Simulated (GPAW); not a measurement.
# CdTe (F-43m) in GPAW: a series of runs, part 2 of 2

GPAW 26.7.0. The steps go on from the part before.

## Step 4: Equation of state, BLYP+D3

run.py reads:

```python
from ase.calculators.mixing import SumCalculator
from ase.eos import EquationOfState
from ase.io import Trajectory, read
from ase.units import GPa
from dftd3.ase import DFTD3
from gpaw import GPAW, PW, setup_paths

setup_paths.insert(0, '.')

atoms = read('POSCAR')

traj = Trajectory('eos.traj', 'w')
volumes, energies = [], []
for x in [0.94, 0.96, 0.98, 1.0, 1.02, 1.04, 1.06]:
    a = atoms.copy()
    a.set_cell(atoms.cell * x**(1 / 3), scale_atoms=True)
    calc = GPAW(mode=PW(600),
                xc='BLYP',
                kpts={'size': (6, 6, 6), 'gamma': True},
                occupations={'name': 'fermi-dirac', 'width': 0.05},
                nbands=18,
                convergence={'density': 1e-05, 'energy': 1e-05},
                eigensolver='davidson',
                maxiter=150,
                txt=f'eos-{x:.2f}.txt')
    a.calc = SumCalculator([calc, DFTD3(method='blyp', damping='d3zero')])
    energies.append(a.get_potential_energy())
    volumes.append(a.get_volume())
    p = -a.get_stress()[:3].mean() / GPa
    calc.write(f'eos-{x:.2f}.gpw')
    traj.write(a)
    print(f'{x:.2f} {volumes[-1]:10.4f} A^3 {energies[-1]:14.6f} eV {p:9.3f} GPa', flush=True)

v0, e0, B = EquationOfState(volumes, energies, eos='birchmurnaghan').fit()
print(f'V0 = {v0:.4f} A^3, E0 = {e0:.6f} eV, B0 = {B / GPa:.2f} GPa')
```

POSCAR reads:

```
CdTe
1.0
    0.0000000000      3.2050000000      3.2050000000
    3.2050000000      0.0000000000      3.2050000000
    3.2050000000      3.2050000000      0.0000000000
Te Cd
1 1
Direct
    0.7500000000      0.7500000000      0.7500000000
    0.0000000000      0.0000000000      0.0000000000
```

Potentials or basis: PAW data sets generated in the run's folder for this functional, pw.

Run with:

```console
> gpaw-setup -f BLYP Cd Te
> OMP_NUM_THREADS=1 python run.py
```

What it wrote:

```text
__  _  _
 | _ |_)|_||  |
 |__||  | ||/\| - 26.7.0

Input parameters:
  mode=PW(ecut=600.0),
  convergence={'density': 1e-05, 'energy': 1e-05},
  eigensolver=Davidson(niter=2),
  kpts=MonkhorstPack(size=(6, 6, 6), gamma=True),
  maxiter=150,
  nbands=18,
  occupations=Occupations(name='fermi-dirac', width=0.05),
  xc=XC(name='BLYP')

Diagonalizing LCAO Hamiltonian
Converting LCAO to pw mode

                     Te

       Cd

Atoms  # Å, Bohr magnetons
|   | symbol |        x |        y |        z |    initial magnetic moments |
|---|--------|----------|----------|----------|-----------------------------|
| 0 |     Te | 4.742526 | 4.742526 | 4.742526 | ( 0.0000,  0.0000,  0.0000) |
| 1 |     Cd | 0.000000 | 0.000000 | 0.000000 | ( 0.0000,  0.0000,  0.0000) |

Unit cell  # Å
| periodic |        x |        y |        z |  lengths |    angles |
|----------|----------|----------|----------|----------|-----------|
|      yes | 0.000000 | 3.161684 | 3.161684 | 4.471296 | 60.000000 |
|      yes | 3.161684 | 0.000000 | 3.161684 | 4.471296 | 60.000000 |
|      yes | 3.161684 | 3.161684 | 0.000000 | 4.471296 | 60.000000 |

Number of symmetries: 24
Symmetry operations  # r_c * U_cc + t_c -> r_c
|    | kind |            matrix            |
|----|------|------------------------------|
|  0 |  E   |  1, 0, 0,  0, 1, 0,  0, 0, 1 |
|  1 |  σ   |  1, 0, 0,  0, 0, 1,  0, 1, 0 |
|  2 |  σ   |  1, 0,-1,  0, 1,-1,  0, 0,-1 |
|  3 |  C3  |  1, 0,-1,  0, 0,-1,  0, 1,-1 |
[... 131 lines left out ...]
  Trust region scale: 1.0
  Backstep threshold: 4.0
  History deletion threshold: 6.0
  Fourier metric: weight=20.0, sigma=0.015

occupation numbers:
  Fermi-Dirac:
    width: 0.0500  # eV

poisson solver:
  ecut: 4800.0  # eV

xc functional:
  name: BLYP with 2 nearest neighbor stencil

convergence criteria:
- Maximum integral of absolute [dens]ity change: 1e-05 electrons / valence electron
- Maximum [total energy] change in last 3 cyles: 1e-05 eV / valence electron
- Maximum integral of absolute [eigenst]ate change: 4e-08 eV^2 / valence electron
maximum number of iterations: 150

SCF iterations
|iter     | |      energy | eigst |  dens |
|---------|-|-------------|-------|-------|
|iter:   1| |   -3.931556 | -0.24 |       |
|iter:   2| |   -3.887823 | -2.11 | -1.23 |
|iter:   3| |   -3.711216 | -1.72 | -1.27 |
|iter:   4| |   -3.702822 | -3.10 | -1.76 |
|iter:   5| |   -3.702598 | -3.74 | -2.16 |
|iter:   6| |   -3.702661 | -4.47 | -2.71 |
|iter:   7| |   -3.702665c| -5.62 | -3.62 |
|iter:   8| |   -3.702666c| -6.33 | -3.97 |
|iter:   9| |   -3.702666c| -7.17 | -4.84 |
|iter:  10| |   -3.702666c| -7.86c| -5.44c|

Converged in 10 steps
Energy contributions relative to reference atoms: (reference = -336997.902357)

Energy contributions:
  Kinetic:          32.907221
  Coulomb:         -29.310498
  Zero:              0.236189
  External:          0.000000
  Xc:               -7.535577
  Entropy:          -0.000002
  Spinorbit:         0.000000
  ----------------------------
  Free energy:      -3.702667
  Extrapolated:     -3.702666

dipole moment: (-16.274998, -16.274998, -16.274998)  # |e|*Ang

Fermi level: 5.434
Eigenvalues  # (at kpt = [0.000, 0.000, 0.000])
| band index |      eig [eV] | occ [0-2] |
|------------|---------------|-----------|
|          0 |        -6.706 |     2.000 |
|          1 |        -3.627 |     2.000 |
|          2 |        -3.627 |     2.000 |
|          3 |        -3.627 |     2.000 |
|          4 |        -3.308 |     2.000 |
|          5 |        -3.308 |     2.000 |
[... 10 lines left out ...]
|         16 |        15.182 |     0.000 |
|         17 |        15.182 |     0.000 |

Gap: 0.916 eV
Transition (v -> c):
  (s=0, k=0, n=8, [0.00, 0.00, 0.00]) -> (s=0, k=0, n=9, [0.00, 0.00, 0.00])
No difference between direct/indirect transitions

Stress tensor  # eV/Ang^3
|         x |         y |         z |
|-----------|-----------|-----------|
| -0.056820 |  0.000000 | -0.000000 |
|  0.000000 | -0.056820 |  0.000000 |
| -0.000000 |  0.000000 | -0.056820 |

# Writing to eos-0.96.gpw (mode='')
```

Hardware: 1 thread of Arm Neoverse V1, shared host.

Results:

* Equilibrium volume: 34.93 Å³/atom (rough: see the caveat)
* Bulk modulus: 38 GPa (rough)

Energy against volume, from the lowest point:
| volume (Å³/atom) | energy (meV/atom) |
| --- | --- |
| 30.947 | 69.58 |
| 31.605 | 46.45 |
| 32.263 | 28.64 |
| 32.922 | 15.58 |
| 33.580 | 6.76 |
| 34.239 | 1.71 |
| 34.897 | 0.00 |

Caveat: the minimum lies near or beyond the end of the volumes run.

## Step 5: Equation of state, TPSS

Changes to run.py since step 4:

```diff
@@ -1,2 +1 @@
-from ase.calculators.mixing import SumCalculator
 from ase.eos import EquationOfState
@@ -4,8 +3,5 @@
 from ase.units import GPa
-from dftd3.ase import DFTD3
-from gpaw import GPAW, PW, setup_paths
+from gpaw import GPAW, PW
 
-setup_paths.insert(0, '.')
-
-atoms = read('POSCAR')
+atoms = read('CdTe.cif')
 
@@ -17,3 +13,3 @@
     calc = GPAW(mode=PW(600),
-                xc='BLYP',
+                xc='MGGA_X_TPSS+MGGA_C_TPSS',
                 kpts={'size': (6, 6, 6), 'gamma': True},
@@ -25,4 +21,4 @@
                 txt=f'eos-{x:.2f}.txt')
-    a.calc = SumCalculator([calc, DFTD3(method='blyp', damping='d3zero')])
-    energies.append(a.get_potential_energy())
+    a.calc = calc
+    energies.append(a.get_potential_energy(force_consistent=True))
     volumes.append(a.get_volume())
```

CdTe.cif reads:

```cif
data_CdTe
_cell_length_a 4.53255447
_cell_length_b 4.53255447
_cell_length_c 4.53255447
_cell_angle_alpha 60.00000000
_cell_angle_beta 60.00000000
_cell_angle_gamma 60.00000000
_space_group_name_H-M_alt 'P1'
_space_group_name_Hall 'P 1'
_space_group_IT_number 1
loop_
_space_group_symop_operation_xyz
'x,y,z'
loop_
_atom_site_label
_atom_site_type_symbol
_atom_site_symmetry_multiplicity
_atom_site_Wyckoff_symbol
_atom_site_fract_x
_atom_site_fract_y
_atom_site_fract_z
_atom_site_occupancy
Te1 Te 1 a 0.7500000000 0.7500000000 0.7500000000 1
Cd1 Cd 1 a 0.0000000000 0.0000000000 0.0000000000 1
```

Potentials or basis: GPAW PAW data sets (gpaw-data 1.2.1), pw.

Run with:

```console
> OMP_NUM_THREADS=1 python run.py
```

What it wrote:

```text
__  _  _
 | _ |_)|_||  |
 |__||  | ||/\| - 26.7.0

Input parameters:
  mode=PW(ecut=600.0),
  convergence={'density': 1e-05, 'energy': 1e-05},
  eigensolver=Davidson(niter=2),
  kpts=MonkhorstPack(size=(6, 6, 6), gamma=True),
  maxiter=150,
  nbands=18,
  occupations=Occupations(name='fermi-dirac', width=0.05),
  xc=XC(name='MGGA_X_TPSS+MGGA_C_TPSS')

Diagonalizing LCAO Hamiltonian
Converting LCAO to pw mode

                          Te

       Cd

Atoms  # Å, Bohr magnetons
|   | symbol |        x |        y |        z |    initial magnetic moments |
|---|--------|----------|----------|----------|-----------------------------|
| 0 |     Te | 6.660041 | 3.845177 | 2.718950 | ( 0.0000,  0.0000,  0.0000) |
| 1 |     Cd | 0.000000 | 0.000000 | 0.000000 | ( 0.0000,  0.0000,  0.0000) |

Unit cell  # Å
| periodic |        x |        y |        z |  lengths |    angles |
[... 176 lines left out ...]
|iter:   9| |  -16.055250 | -5.29 | -2.37 |
|iter:  10| |  -16.055092 | -5.94 | -2.48 |
|iter:  11| |  -16.054925 | -5.84 | -2.52 |
|iter:  12| |  -16.054503 | -4.61 | -2.60 |
|iter:  13| |  -16.054564 | -5.54 | -2.99 |
|iter:  14| |  -16.054586c| -6.09 | -3.60 |
|iter:  15| |  -16.054591c| -6.43 | -4.09 |
|iter:  16| |  -16.054591c| -7.52c| -4.67 |
|iter:  17| |  -16.054591c| -8.43c| -5.30c|

Converged in 17 steps
Energy contributions relative to reference atoms: (reference = -336963.801770)

Energy contributions:
  Kinetic:          24.899738
  Coulomb:         -22.027199
  Zero:              0.394822
  External:          0.000000
  Xc:              -19.321953
  Entropy:          -0.000000
  Spinorbit:         0.000000
  ----------------------------
  Free energy:     -16.054591
  Extrapolated:    -16.054591

dipole moment: (-22.579299, -13.036164, -9.217960)  # |e|*Ang

Fermi level: 5.397
Eigenvalues  # (at kpt = [0.000, 0.000, 0.000])
| band index |      eig [eV] | occ [0-2] |
|------------|---------------|-----------|
|          0 |        -7.116 |     2.000 |
|          1 |        -3.902 |     2.000 |
|          2 |        -3.902 |     2.000 |
|          3 |        -3.902 |     2.000 |
|          4 |        -3.570 |     2.000 |
|          5 |        -3.570 |     2.000 |
[... 10 lines left out ...]
|         16 |        15.016 |     0.000 |
|         17 |        15.016 |     0.000 |

Gap: 1.255 eV
Transition (v -> c):
  (s=0, k=0, n=8, [0.00, 0.00, 0.00]) -> (s=0, k=0, n=9, [0.00, 0.00, 0.00])
No difference between direct/indirect transitions

Stress tensor  # eV/Ang^3
|         x |         y |         z |
|-----------|-----------|-----------|
| -0.043643 |  0.000000 | -0.000000 |
| -0.000000 | -0.043643 |  0.000000 |
|  0.000000 |  0.000000 | -0.043643 |

# Writing to eos-0.94.gpw (mode='')
```

stdout:

```text
0.94    61.8931 A^3     -16.054591 eV     6.992 GPa
0.96    63.2099 A^3     -16.106486 eV     5.641 GPa
0.98    64.5268 A^3     -16.147853 eV     4.431 GPa
1.00    65.8437 A^3     -16.179790 eV     3.346 GPa
1.02    67.1606 A^3     -16.203273 eV     2.373 GPa
1.04    68.4774 A^3     -16.219179 eV     1.499 GPa
1.06    69.7943 A^3     -16.228279 eV     0.715 GPa
<dir> UserWarning: The minimum volume of your fit is not in your volumes.  You may not have a minimum in your dataset!
  warnings.warn(
V0 = 71.1479 A^3, E0 = -16.231275 eV, B0 = 35.91 GPa
```

Results:

- Equilibrium volume: 35.57 Å³/atom (rough: see the caveat)
- Bulk modulus: 36 GPa (rough)

Energy against volume, from the lowest point:
```tsv
volume (Å³/atom)	energy (meV/atom)
30.947	86.84
31.605	60.90
32.263	40.21
32.922	24.24
33.580	12.50
34.239	4.55
34.897	0.00
```

Caveat: the minimum lies near or beyond the end of the volumes run; the PAW data sets were made with another functional, which shifts forces and pressure a little.

## Step 6: Equation of state, LDA

Changes to run.py since step 5:

```diff
@@ -1,7 +1,16 @@
+from ase import Atoms
 from ase.eos import EquationOfState
-from ase.io import Trajectory, read
+from ase.io import Trajectory
 from ase.units import GPa
-from gpaw import GPAW, PW
+from gpaw import GPAW, PW, setup_paths
 
-atoms = read('CdTe.cif')
+setup_paths.insert(0, '.')
+
+atoms = Atoms(['Te', 'Cd'],
+              cell=[[0.0, 3.205, 3.205],
+                    [3.205, 0.0, 3.205],
+                    [3.205, 3.205, 0.0]],
+              scaled_positions=[[0.75, 0.75, 0.75],
+                                [0.0, 0.0, 0.0]],
+              pbc=True)
 
@@ -13,8 +22,8 @@
     calc = GPAW(mode=PW(600),
-                xc='MGGA_X_TPSS+MGGA_C_TPSS',
+                xc='LDA',
                 kpts={'size': (6, 6, 6), 'gamma': True},
                 occupations={'name': 'fermi-dirac', 'width': 0.05},
-                nbands=18,
+                setups={'Cd': 'jth', 'Te': 'jth'},
+                nbands=-9,
                 convergence={'density': 1e-05, 'energy': 1e-05},
-                eigensolver='davidson',
                 maxiter=150,
```

Potentials or basis: JTH PAW 2.0, LDA, pw.

Run with:

```console
> OMP_NUM_THREADS=1 python run.py
```

It converged, with:

```
Equilibrium volume                      : 32.98 Å³/atom
Bulk modulus                            : 47 GPa
Pressure derivative of the bulk modulus : 4.8
```

Energy against volume, from the lowest point:
```
volume (Å³/atom)  energy (meV/atom)
          30.947              20.61
          31.605               9.06
          32.263               2.35
          32.922               0.00
          33.580               1.62
          34.239               6.48
          34.897              14.60
```

Caveat: the program truncates these outside data sets.

## Step 7: The runs side by side

```csv
level,potentials or basis,eigensolver,data set,V0 of scaled cells (Å³/atom),B0 (GPa)
OLYP,"PAW data sets generated in the run's folder for this functional, pw",davidson,-,-,-
LDA,"the program's PAW data sets (release 1.2.1) made for this functional, pw",-,-,32.62,47
BLYP+D3,"PAW data sets generated in the run's folder for this functional, pw",davidson,-,-,-
TPSS,"GPAW PAW data sets (gpaw-data 1.2.1), pw",davidson,-,-,-
LDA,"JTH PAW 2.0, LDA, pw",-,"Cd jth, Te jth",32.98,47
```

Alike in all rows: task equation of state; no spin polarisation; cell as given; k mesh 6 × 6 × 6; cutoff (eV) 600; smearing fermi-dirac 0.05 eV.

Caveats: the minimum lies near or beyond the end of the volumes run (some runs); the PAW data sets were made with another functional, which shifts forces and pressure a little (some runs); the program truncates these outside data sets (some runs).

Total energies depend on the potentials used, so only differences within one code and one set of settings carry meaning.

## Step 8: Comparison with measurements

Step 3. Against the measured bulk modulus of CdTe, 42 GPa (powder; quoted in “Multiscale insight into the Cd1-xZnxTe vibrational-mechanical properties -- High-pressure experiments and ab initio calculations”, 2023, arxiv:2306.14539), the calculated 47 GPa is off by +11.5 %. The fit is for a static lattice scaled at fixed shape and fixed fractional positions.

Step 6. A measured bulk modulus of CdTe is 42 GPa (powder; quoted in “Multiscale insight into the Cd1-xZnxTe vibrational-mechanical properties -- High-pressure experiments and ab initio calculations”, 2023, arxiv:2306.14539); the calculated 47 GPa misses it by +11.1 %. The fit is for a static lattice scaled at fixed shape and fixed fractional positions.
